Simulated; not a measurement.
# Te2W: field gradients as cell or settings change, part 2 of 4

More tests of how the quadrupolar parameters of Te2W respond to changes of cell, atoms or settings. The cell is an entry of the Crystallography Open Database (COD). Its positions were relaxed in an earlier run. Planned: z stretched by -1 %, ions relaxed; z stretched by +1 %, ions relaxed; z stretched by +2 %, ions relaxed; z stretched by +3 %, ions relaxed.

DFT, PBE, plane-wave PAW, default files, scalar-relativistic, frozen cores. The steps go on from the part before.

### Step 3. Z stretched by +1 %, ions relaxed

Contents of input.yaml:

```yaml
crystal:
  lattice:
    - [3.496, 0.0, 0.0]
    - [0.0, 6.282, 0.0]
    - [0.0, 0.0, 14.2107]
  atoms:
    - { symbol: Te, position: [0.5, 0.7032523576, 0.9037856038] }
    - { symbol: Te, position: [0.0, 0.2967476424, 0.4037856038] }
    - { symbol: Te, position: [0.0, 0.6463037416, 0.6565221722] }
    - { symbol: Te, position: [0.5, 0.3536962584, 0.1565221722] }
    - { symbol: Te, position: [0.5, 0.150614792, 0.6108520574] }
    - { symbol: Te, position: [0.0, 0.849385208, 0.1108520574] }
    - { symbol: Te, position: [0.0, 0.1968829973, 0.8582644171] }
    - { symbol: Te, position: [0.5, 0.8031170027, 0.3582644171] }
    - { symbol: W, position: [0.0, 0.4538745052, 0.0151559917] }
    - { symbol: W, position: [0.5, 0.5461254948, 0.5151559917] }
    - { symbol: W, position: [0.5, 0.0986605392, -0.0003802422] }
    - { symbol: W, position: [0.0, 0.9013394608, 0.4996197578] }
kpoints:
  mp_grid: { grid: [12, 7, 3] }
scf:
  occupations: { method: fermi_dirac, width: 0.05 }
hamiltonian:
  xc: pbe
  pseudopotentials: { kind: paw, frozen_core: stored }
output:
  forces: true
  stress: true
  populations: true
  efg: {}
relax:
  f_tol: 0.02
  max_steps: 60
```

Run with:

```console
dft run input.yaml --threads 4 --pin off --max-ram 8192MiB --backend cpu --events-out ev --progress --plain --runs-dir out
```

Log:

```text
Warning: output.stress: scf.convergence.dr2_threshold = 1e-7 eV (the SCF's general default) is looser than the 1.2e-9 eV advised for a printed stress (1e-10 eV for each atom of the cell: 12). What an SCF threshold leaves in a stress goes as its square root, and in the free energy as the threshold itself, and one threshold admits the most on a small cell: of the crystals measured, under no hybrid functional and no lock of the moments, on runs that ended without the residual-converged pass, on stresses that held no estimate of that error, the worst erred by over 100 MPa in a component at 1e-7 eV an atom and by under 5 at 1e-10. Every solve of this run answers to scf.convergence.dr2_threshold, and the tensor of one is reported: a single SCF on the reported geometry and on this run's grids (its basis.xc_grid and basis.ecutrho_ratio typed), with scf.convergence.dr2_threshold at 1.2e-9 eV or tighter, prints it and tightens no other solve. Else set scf.convergence.dr2_threshold to 1.2e-9 eV or tighter. The threshold is an SCF's pass mark: one that does not reach it within its budget of iterations ends unconverged, or closes short of it on a stop that the run arms, and scf.convergence.dr2_threshold's page says what that costs each kind of run
Warning: RAYON_NUM_THREADS=4 ignored (pool sized by the plan → 4); use --threads N
Te, W: output.efg is read without spin–orbit coupling, which moves field gradients at and beside such atoms by some per cent and up to a factor of two; PAW files take it under magnetization.noncollinear and magnetization.spin_orbit
Engine: dft, x86_64-unknown-linux-gnu
Pseudopotentials: kind: paw
Pseudopotential: Te, paw, valence charge 16, recommended cutoff 420 eV (normal), Te.paw
Pseudopotential: W, paw, valence charge 14, recommended cutoff 420 eV (normal), W.paw
Functional definition: PBE
  parameter kappa = 0.804
  parameter beta = 0.06672455060314922
  exchange = pbe_x(kappa = kappa, mu = beta*pi^2/3)
  correlation = pbe_c(beta = beta)
Crystal: 12 atoms, lattice volume = 312.094 Å³
Basis set: ecut = 420 eV, 6089 PW (Γ), exchange–correlation on 48×90×192 points (8 copies of the dense FFT grid, shifted against one another)
Bands: 111, of which v1, the nominal top of the filled ones, is band 92 counted from 1 (91 counted from 0)
Symmetry: 4 space group operations
Space group: Pmn21 (ITA 31), of the structure as read, at distance tolerance 6.8e-5 Å
k-points: 56 of 252 (time reversal used)
Non-local potential: Te, projectors of the file, l = 0: 2, l = 1: 2, l = 2: 2, l = 3: 2
Non-local potential: W, projectors of the file, l = 0: 3, l = 1: 2, l = 2: 2, l = 3: 1
PAW form: soft (Blöchl's): semilocal exchange-correlation on the pseudo side does not see the compensation charge
PAW one-centre angular grid: Te, 590 points (default); XC on 64 Gauss nodes
PAW one-centre angular grid: W, 590 points (default); XC on 64 Gauss nodes
Initial density: superposition of atomic densities (neutral atoms: chi_scale 0, normalization atom), corrected by the library's trained network
Initial wavefunctions: pseudopotential atomic-orbital guess
Functional: x = pbe(κ = 0.804, μ = 0.2195149727645171), c = pbe(β = 0.06672455060314922)
SCF iter   1: F=—  HF=-97379.949261 eV  |F-HF|=—  |Δ(HF+E_count)|=         —  Δρ=3.94e-3  dr2=3.67e-2  ethr=1.77e-3  ⟨swp⟩=6.1  Hψ=26272  notcnv=0  defer=20
preconditioner: auto → LDOS  [metal: Δε(μ)=0.015 eV  Ē_g=7.451 eV  σ=0.050 eV  W_gap=0.08  n_scr=88 (ndim 8)  ℏωp=17.8 eV  f_vac=0.033  D(μ)=2.23/eV (n_scr^D=10)  β→1.0]
SCF iter   2: F=—  HF=-97379.977399 eV  |F-HF|=—  |Δ(HF+E_count)|=   2.81e-2  Δρ=2.57e-3  dr2=1.06e-1  ethr=1.99e-5  ⟨swp⟩=2.1  Hψ=11454  notcnv=0  defer=484
SCF iter   3: F=—  HF=-97379.967310 eV  |F-HF|=—  |Δ(HF+E_count)|=   1.01e-2  Δρ=1.29e-3  dr2=2.49e-2  ethr=1.99e-5  ⟨swp⟩=2.0  Hψ=10008  notcnv=0  defer=484
SCF iter   4: F=—  HF=-97379.964402 eV  |F-HF|=—  |Δ(HF+E_count)|=   2.91e-3  Δρ=3.11e-4  dr2=1.30e-3  ethr=1.35e-5  ⟨swp⟩=2.0  Hψ=6950  notcnv=0  defer=484
SCF iter   5: F=—  HF=-97379.964152 eV  |F-HF|=—  |Δ(HF+E_count)|=   2.50e-4  Δρ=5.91e-5  dr2=4.41e-5  ethr=7.07e-7  ⟨swp⟩=2.0  Hψ=7601  notcnv=0  defer=467
SCF iter   6: F=-97379.964143 eV  HF=-97379.964148 eV  |F-HF|=4.60e-6  |Δ(HF+E_count)|=   4.33e-6  Δρ=2.21e-5  dr2=5.28e-6  ethr=5.43e-9  ⟨swp⟩=5.0  Hψ=19989  notcnv=0
SCF 1 converged in 6 iterations: F = -97379.964143 eV  dr2 = 5.28e-6
relax step   1: F+E_penalty+E_count = -97379.96414312 eV  Δ(F+E_penalty+E_count) = +0.000e0 eV  max|allowed force component| = 2.906e-1 eV/Å  Δτ_max = 0.0000 Å  (6 SCF iters, dr2 threshold 1.00e-5 eV, accepted)
Initial density: handed on by an earlier stage of this run
Initial wavefunctions: those handed on with the density
iter 1 solved again at ethr=9.88e-5 eV; its pass at ethr=3.10e-3 eV (dr2=1.82e-1 eV) is discarded
SCF iter   1: F=—  HF=-97379.915887 eV  |F-HF|=—  |Δ(HF+E_count)|=         —  Δρ=4.97e-3  dr2=1.89e-1  ethr=9.88e-5  ⟨swp⟩=1.5  Hψ=18837  notcnv=0  defer=469
preconditioner: auto → LDOS  [metal: Δε(μ)=0.021 eV  Ē_g=7.584 eV  σ=0.050 eV  W_gap=0.10  n_scr=88 (ndim 8)  ℏωp=17.8 eV  f_vac=0.045  D(μ)=2.47/eV (n_scr^D=10)  β→1.0]
SCF iter   2: F=—  HF=-97379.970876 eV  |F-HF|=—  |Δ(HF+E_count)|=   5.50e-2  Δρ=6.88e-3  dr2=6.16e-1  ethr=9.88e-5  ⟨swp⟩=3.1  Hψ=8840  notcnv=0  defer=469  recentre
SCF iter   3: F=—  HF=-97379.893977 eV  |F-HF|=—  |Δ(HF+E_count)|=   7.69e-2  Δρ=1.75e-3  dr2=2.60e-2  ethr=9.88e-5  ⟨swp⟩=3.0  Hψ=8335  notcnv=0  defer=469
SCF iter   4: F=—  HF=-97379.890999 eV  |F-HF|=—  |Δ(HF+E_count)|=   2.98e-3  Δρ=2.41e-4  dr2=2.25e-4  ethr=1.41e-5  ⟨swp⟩=1.3  Hψ=7157  notcnv=0  defer=479
SCF iter   5: F=—  HF=-97379.890936 eV  |F-HF|=—  |Δ(HF+E_count)|=   6.28e-5  Δρ=9.28e-5  dr2=6.76e-5  ethr=1.22e-7  ⟨swp⟩=2.0  Hψ=8331  notcnv=0  defer=479
SCF iter   6: F=-97379.890929 eV  HF=-97379.890932 eV  |F-HF|=2.63e-6  |Δ(HF+E_count)|=   4.61e-6  Δρ=3.10e-5  dr2=4.39e-6  ethr=2.87e-9  ⟨swp⟩=3.3  Hψ=20922  notcnv=0
SCF 2 converged in 6 iterations: F = -97379.890929 eV  dr2 = 4.39e-6
relax step   2: F+E_penalty+E_count = -97379.89092902 eV  Δ(F+E_penalty+E_count) = +7.321e-2 eV  max|allowed force component| = 6.825e-1 eV/Å  Δτ_max = 0.0673 Å  (6 SCF iters, dr2 threshold 5.28e-6 eV, rejected (line search))
SCF iter   1: F=—  HF=-97379.992412 eV  |F-HF|=—  |Δ(HF+E_count)|=         —  Δρ=3.51e-3  dr2=1.05e-1  ethr=4.90e-4  ⟨swp⟩=4.0  Hψ=11517  notcnv=0  defer=499
preconditioner: auto → LDOS  [metal: Δε(μ)=0.024 eV  Ē_g=7.512 eV  σ=0.050 eV  W_gap=0.12  n_scr=88 (ndim 8)  ℏωp=17.8 eV  f_vac=0.035  D(μ)=2.18/eV (n_scr^D=10)  β→1.0]
SCF iter   2: F=—  HF=-97380.034529 eV  |F-HF|=—  |Δ(HF+E_count)|=   4.21e-2  Δρ=5.70e-3  dr2=4.47e-1  ethr=5.70e-5  ⟨swp⟩=3.1  Hψ=9760  notcnv=0  defer=495  recentre
SCF iter   3: F=—  HF=-97379.980864 eV  |F-HF|=—  |Δ(HF+E_count)|=   5.37e-2  Δρ=1.26e-3  dr2=1.34e-2  ethr=5.70e-5  ⟨swp⟩=3.0  Hψ=8171  notcnv=0  defer=495
SCF iter   4: F=—  HF=-97379.979375 eV  |F-HF|=—  |Δ(HF+E_count)|=   1.49e-3  Δρ=1.61e-4  dr2=8.59e-5  ethr=7.28e-6  ⟨swp⟩=2.0  Hψ=7158  notcnv=0  defer=495
SCF iter   5: F=—  HF=-97379.979332 eV  |F-HF|=—  |Δ(HF+E_count)|=   4.25e-5  Δρ=4.98e-5  dr2=1.81e-5  ethr=4.67e-8  ⟨swp⟩=2.0  Hψ=9360  notcnv=0  defer=495
SCF iter   6: F=—  HF=-97379.979331 eV  |F-HF|=—  |Δ(HF+E_count)|=   1.09e-6  Δρ=2.13e-5  dr2=3.63e-6  ethr=9.85e-9  ⟨swp⟩=2.0  Hψ=7296  notcnv=0  defer=495
SCF iter   7: F=—  HF=-97379.979331 eV  |F-HF|=—  |Δ(HF+E_count)|=   2.65e-7  Δρ=6.21e-6  dr2=1.22e-7  ethr=1.97e-9  ⟨swp⟩=2.0  Hψ=6696  notcnv=0  defer=495
SCF iter   8: F=-97379.979331 eV  HF=-97379.979331 eV  |F-HF|=0.00e0  |Δ(HF+E_count)|=   1.71e-8  Δρ=1.83e-6  dr2=9.69e-9  ethr=5.43e-11  ⟨swp⟩=4.9  Hψ=18716  notcnv=0
SCF 3 converged in 8 iterations: F = -97379.979331 eV  dr2 = 9.69e-9
relax step   3: F+E_penalty+E_count = -97379.97933103 eV  Δ(F+E_penalty+E_count) = -1.519e-2 eV  max|allowed force component| = 1.955e-2 eV/Å  Δτ_max = 0.0271 Å  (8 SCF iters, accepted)
NSCF: frozen V_eff on 56 k-points
the band table was solved once a step of the walk had ended and its energy, with any forces and stress, was formed, with the checks that follow a solve (28846 applications of the Hamiltonian). They found nothing against the state; the energy, forces and stress were not computed again (output.eigenvalues in the input reference)
SCF converged after 8 iterations
Free energy (F): -97379.979331 eV
Harris-Foulkes:  -97379.979331 eV  (|F-HF|=0.00e0)
Internal energy: -97379.960094 eV  (E = F + TS)
E sigma→0 (E₀):  -97379.969712 eV
Entropy (-TS):   -0.019237 eV (-1.603 meV/atom)
Fermi energy:    12.450120 eV
--- Per-component energies (eV) ---
  E_band       = -2528.057258
  E_kinetic    = 3250.907909
  E_local      = -14973.409590  (includes V_loc(G=0)·N_el)
  E_nonlocal   = -2474.813652
  E_hartree    = 8502.688681
  E_xc         = -2063.335446
  E_vxc        = -1790.401525  (∫ρ·V_xc dr)
  E_paw        = -71552.653711  (= ΣΔE_a)
  E_vpaw       = -3545.711390  (= ΣTr[D̂ρ^β])
  E_aug_tail   = -0.001729  (compensation charges beyond the density's cutoff)
  E_ewald      = -18069.342556
  E_smearing   = -0.019237  (= −TS)
  E_closure    = -0.000000  (closes the sum)
  Σ components = -97379.979331   (vs F -97379.979331, Δ=0.00e0)
--- Forces (eV/Å), atoms counted from 1 ---
  atom   1  Te     0.00000000    -0.00317222     0.00647177
  atom   2  Te    -0.00000000     0.00317222     0.00647177
  atom   3  Te     0.00000000    -0.00003532    -0.01513525
  atom   4  Te     0.00000000     0.00003532    -0.01513525
  atom   5  Te     0.00000000     0.00020616    -0.00497208
  atom   6  Te    -0.00000000    -0.00020616    -0.00497208
  atom   7  Te    -0.00000000     0.00605290     0.01580439
  atom   8  Te     0.00000000    -0.00605290     0.01580439
  atom   9  W      0.00000000    -0.01955259     0.00233239
  atom  10  W     -0.00000000     0.01955259     0.00233239
  atom  11  W     -0.00000000     0.01240460    -0.00450105
  atom  12  W      0.00000000    -0.01240460    -0.00450105
  max |Σ_I F_I| component: 3.57e-7 eV/Å
--- Stress (GPa, compression-positive) ---
        1.505837      -0.000000      -0.000000
       -0.000000       1.856729      -0.000000
       -0.000000      -0.000000       1.663244
  P = ⅓ Tr σ = 1.6753 GPa (16.753 kbar)
--- PAW observables at the nuclei: V_zz in 10²¹ V/m², potentials from the cell's mean, atoms counted from 1 ---
  atom   1  Te V_zz =   -21.337233   η = 0.8998   by run symmetry: allowed
            electrostatic potential = -8652.384208 V   contact ρ = none
  atom   2  Te V_zz =   -21.337233   η = 0.8998   by run symmetry: allowed
            electrostatic potential = -8652.384208 V   contact ρ = none
  atom   3  Te V_zz =   +10.678398   η = 0.9655   by run symmetry: allowed
            electrostatic potential = -8652.221538 V   contact ρ = none
  atom   4  Te V_zz =   +10.678398   η = 0.9655   by run symmetry: allowed
            electrostatic potential = -8652.221538 V   contact ρ = none
  atom   5  Te V_zz =   -21.550543   η = 0.8948   by run symmetry: allowed
            electrostatic potential = -8652.377213 V   contact ρ = none
  atom   6  Te V_zz =   -21.550543   η = 0.8948   by run symmetry: allowed
            electrostatic potential = -8652.377213 V   contact ρ = none
  atom   7  Te V_zz =   +10.886483   η = 0.8386   by run symmetry: allowed
            electrostatic potential = -8652.213744 V   contact ρ = none
  atom   8  Te V_zz =   +10.886483   η = 0.8386   by run symmetry: allowed
            electrostatic potential = -8652.213744 V   contact ρ = none
  atom   9  W  V_zz =   -14.002397   η = 0.8555   by run symmetry: allowed
            electrostatic potential = -14807.576139 V   contact ρ = none
  atom  10  W  V_zz =   -14.002397   η = 0.8555   by run symmetry: allowed
            electrostatic potential = -14807.576139 V   contact ρ = none
  atom  11  W  V_zz =   -14.245105   η = 0.8622   by run symmetry: allowed
            electrostatic potential = -14807.578238 V   contact ρ = none
  atom  12  W  V_zz =   -14.245105   η = 0.8622   by run symmetry: allowed
            electrostatic potential = -14807.578238 V   contact ρ = none
--- Band table (eV; the first three rows and the last of 56) ---
  k-point 0: bands = ["-61.6726", "-61.6726", "-61.6358", "-61.6358", "-26.0771", "-26.0771", "-26.0580", "-26.0580", "-25.9882", "-25.9882", "-25.8850", "-25.8850", "-25.8643", "-25.8643", "-25.6700", "-25.6700", "-24.5957", "-24.5954", "-24.5867", "-24.5864", "-24.5795", "-24.5794", "-24.5724", "-24.5723", "-24.5612", "-24.5610", "-24.5501", "-24.5500", "-24.5415", "-24.5403", "-24.5342", "-24.5341", "-24.5272", "-24.5271", "-24.5196", "-24.5185", "-24.4235", "-24.4235", "-24.4158", "-24.4158", "-24.4071", "-24.4070", "-24.3990", "-24.3989", "-24.3620", "-24.3620", "-24.3507", "-24.3506", "-24.3159", "-24.3158", "-24.3130", "-24.3129", "-24.3079", "-24.3079", "-24.3015", "-24.3015", "-0.9392", "-0.7115", "0.1258", "0.5227", "1.1084", "1.2756", "1.3126", "1.4991", "6.1485", "6.2122", "6.4237", "7.1735", "7.3522", "7.6485", "8.0490", "8.1351", "8.8362", "9.7523", "9.7807", "9.8264", "9.9048", "9.9254", "9.9912", "10.3556", "10.6659", "10.7475", "10.9525", "11.2565", "11.4573", "11.6924", "11.8442", "11.8816", "12.1301", "12.3129", "12.3647", "12.4616", "13.3727", "13.4659", "13.5836", "13.6389", "13.7193", "14.3651", "14.4541", "14.8342", "14.9276", "14.9955", "15.5541", "15.6226", "15.7652", "15.9960", "16.0373", "16.1527", "16.6353", "16.8415", "16.9180"]
  k-point 1: bands = ["-61.6726", "-61.6726", "-61.6358", "-61.6358", "-26.0771", "-26.0771", "-26.0580", "-26.0580", "-25.9882", "-25.9882", "-25.8850", "-25.8850", "-25.8643", "-25.8643", "-25.6700", "-25.6700", "-24.5957", "-24.5955", "-24.5866", "-24.5865", "-24.5795", "-24.5794", "-24.5724", "-24.5723", "-24.5611", "-24.5610", "-24.5501", "-24.5500", "-24.5412", "-24.5406", "-24.5342", "-24.5342", "-24.5272", "-24.5271", "-24.5193", "-24.5188", "-24.4235", "-24.4235", "-24.4158", "-24.4158", "-24.4071", "-24.4070", "-24.3990", "-24.3990", "-24.3620", "-24.3620", "-24.3506", "-24.3506", "-24.3159", "-24.3158", "-24.3130", "-24.3129", "-24.3079", "-24.3079", "-24.3015", "-24.3015", "-0.8938", "-0.7833", "0.2396", "0.4355", "1.1224", "1.1793", "1.4118", "1.4792", "6.2338", "6.3541", "6.3711", "6.8539", "7.3643", "7.5349", "8.1464", "8.2355", "9.1025", "9.6516", "9.7698", "9.8067", "9.9100", "9.9203", "9.9492", "10.3090", "10.6538", "10.7375", "10.9971", "11.1396", "11.5662", "11.7346", "11.7513", "11.8108", "12.2401", "12.3235", "12.3819", "12.4296", "13.3844", "13.4287", "13.6175", "13.6853", "13.8306", "14.2507", "14.4405", "14.6795", "14.8529", "14.8990", "15.7358", "15.8444", "15.8643", "15.9292", "16.0232", "16.0298", "16.7290", "16.8997", "17.0022"]
  k-point 2: bands = ["-61.6726", "-61.6726", "-61.6358", "-61.6358", "-26.0778", "-26.0778", "-26.0581", "-26.0581", "-25.9882", "-25.9882", "-25.8848", "-25.8847", "-25.8642", "-25.8642", "-25.6689", "-25.6689", "-24.5957", "-24.5954", "-24.5866", "-24.5864", "-24.5795", "-24.5794", "-24.5724", "-24.5723", "-24.5612", "-24.5610", "-24.5501", "-24.5501", "-24.5414", "-24.5403", "-24.5342", "-24.5342", "-24.5272", "-24.5271", "-24.5195", "-24.5185", "-24.4235", "-24.4235", "-24.4158", "-24.4158", "-24.4071", "-24.4070", "-24.3991", "-24.3990", "-24.3620", "-24.3620", "-24.3507", "-24.3506", "-24.3160", "-24.3160", "-24.3131", "-24.3130", "-24.3082", "-24.3082", "-24.3016", "-24.3016", "-0.8691", "-0.6411", "0.1630", "0.5354", "0.9422", "1.1120", "1.2918", "1.4890", "6.0125", "6.3254", "6.8390", "7.2099", "7.5067", "7.6819", "8.0176", "8.2212", "8.8325", "9.5835", "9.7791", "9.8426", "9.9694", "9.9753", "9.9840", "10.2176", "10.5350", "10.6035", "11.1112", "11.1582", "11.5006", "11.6635", "11.7908", "11.8154", "12.1204", "12.2334", "12.3191", "12.3444", "13.2028", "13.4221", "13.4874", "13.5944", "13.6036", "14.3409", "14.3744", "14.9606", "15.0376", "15.0563", "15.6239", "15.6667", "15.8055", "15.8760", "16.1402", "16.1464", "16.6655", "16.6976", "16.9933"]
  k-point 55: bands = ["-61.6534", "-61.6534", "-61.6510", "-61.6510", "-26.1450", "-26.1450", "-26.1416", "-26.1416", "-25.9629", "-25.9629", "-25.9588", "-25.9588", "-25.7432", "-25.7432", "-25.7426", "-25.7426", "-24.5836", "-24.5836", "-24.5793", "-24.5793", "-24.5747", "-24.5747", "-24.5708", "-24.5708", "-24.5583", "-24.5583", "-24.5522", "-24.5522", "-24.5301", "-24.5301", "-24.5282", "-24.5282", "-24.5231", "-24.5231", "-24.5222", "-24.5222", "-24.4066", "-24.4066", "-24.4025", "-24.4025", "-24.3989", "-24.3989", "-24.3948", "-24.3948", "-24.3646", "-24.3646", "-24.3581", "-24.3581", "-24.3147", "-24.3147", "-24.3086", "-24.3086", "-24.3081", "-24.3081", "-24.3024", "-24.3024", "1.2624", "1.2627", "1.3236", "1.3241", "1.7166", "1.7202", "1.7333", "1.7368", "6.1699", "6.1880", "6.1983", "6.2171", "7.4237", "7.4323", "7.4654", "7.4768", "8.6515", "8.6739", "8.8162", "8.8378", "9.6172", "9.6270", "9.8604", "9.8658", "9.9185", "9.9291", "10.1465", "10.1490", "10.5201", "10.5466", "10.6059", "10.6240", "11.3038", "11.3059", "11.3532", "11.3564", "13.7601", "13.7717", "13.8404", "13.8584", "14.2670", "14.2847", "14.3868", "14.3906", "14.6790", "14.7337", "14.9060", "14.9414", "15.9150", "15.9440", "16.2164", "16.2237", "16.3405", "16.3717", "16.5239"]
--- Relaxed structure (3 steps of the walk, 2 accepted, 0 SCFs on fresh bases) ---
  F+E_penalty+E_count = -97379.97933103 eV   max|allowed force component| = 1.955e-2 eV/Å
  atoms:
    - { symbol: Te, position: [0.49999999999999994, 0.700619938460397, 0.9044701200764615] }
    - { symbol: Te, position: [-2.6258008345503787e-19, 0.29938006153960306, 0.4044701200764617] }
    - { symbol: Te, position: [-2.1623780121697708e-19, 0.6484715698645787, 0.6550691681722676] }
    - { symbol: Te, position: [0.49999999999999994, 0.3515284301354214, 0.1550691681722677] }
    - { symbol: Te, position: [0.49999999999999994, 0.15341879558248048, 0.6101592962855487] }
    - { symbol: Te, position: [2.796953887848486e-19, 0.8465812044175195, 0.11015929628554869] }
    - { symbol: Te, position: [2.767761650512938e-19, 0.19410825953360078, 0.8597275291396979] }
    - { symbol: Te, position: [0.49999999999999994, 0.8058917404663992, 0.35972752913969797] }
    - { symbol: W, position: [2.4872780502094175e-19, 0.45138095799004685, 0.015035667059266584] }
    - { symbol: W, position: [0.49999999999999994, 0.5486190420099533, 0.5150356670592666] }
    - { symbol: W, position: [0.49999999999999994, 0.09577850949216633, -0.00026178073324274384] }
    - { symbol: W, position: [-2.8747838435674826e-19, 0.9042214905078338, 0.49973821926675716] }
--- Löwdin populations: 12 sites ---
  site symbol       q [e]
     0     Te     16.0190
     1     Te     16.0190
     2     Te     15.9141
     3     Te     15.9141
     4     Te     16.0176
     5     Te     16.0176
     6     Te     15.9175
     7     Te     15.9175
     8      W     13.8424
     9      W     13.8424
    10      W     13.8424
    11      W     13.8424
  spilling = 0.004859 (of n_electrons = 184.000000)
```

Run time: 2.5 min. Hardware: 4 threads of Intel Xeon Platinum 8259CL at 2.50GHz (Skylake/Cascade Lake), shared host; peak memory 2.2 GiB.

Relaxation path:

```tsv
step	energy change (eV)	largest force component (eV/Å)
1	0.0000	0.291
2 (rejected)	0.0732	0.683
3	-0.0152	0.020
```

Atom 8 and its like (Te) moved farthest, 0.027 Å; the mean move was 0.021 Å.

At the end: no gap over 0.1 eV on the mesh, largest force 0.020 eV/Å, pressure 1.7 GPa.

Beside the values of step 2 (V_zz in 10²¹ V/m²):

```tsv
site	atoms	V_zz, step 2	V_zz, step 3	η, step 2	η, step 3
Te1	1, 2	-19.51	-21.3	0.94	0.90
Te3	3, 4	10.14	10.68	0.93	0.97
Te5	5, 6	-19.79	-21.6	0.93	0.89
Te7	7, 8	10.47	10.89	0.74	0.84
W9	9, 10	-13.76	-14.00	0.82	0.86
W11	11, 12	-14.14	-14.25	0.83	0.86
```

The sizes of the gradients above 0.15 moved by 5 % in the median, 9 % at the site that moves most (small gradients counted from 0.15; Te1, -19.51 to -21.3). With rigid cores the core electrons don't respond to the crystal's field.

[end of part 2 of 4]
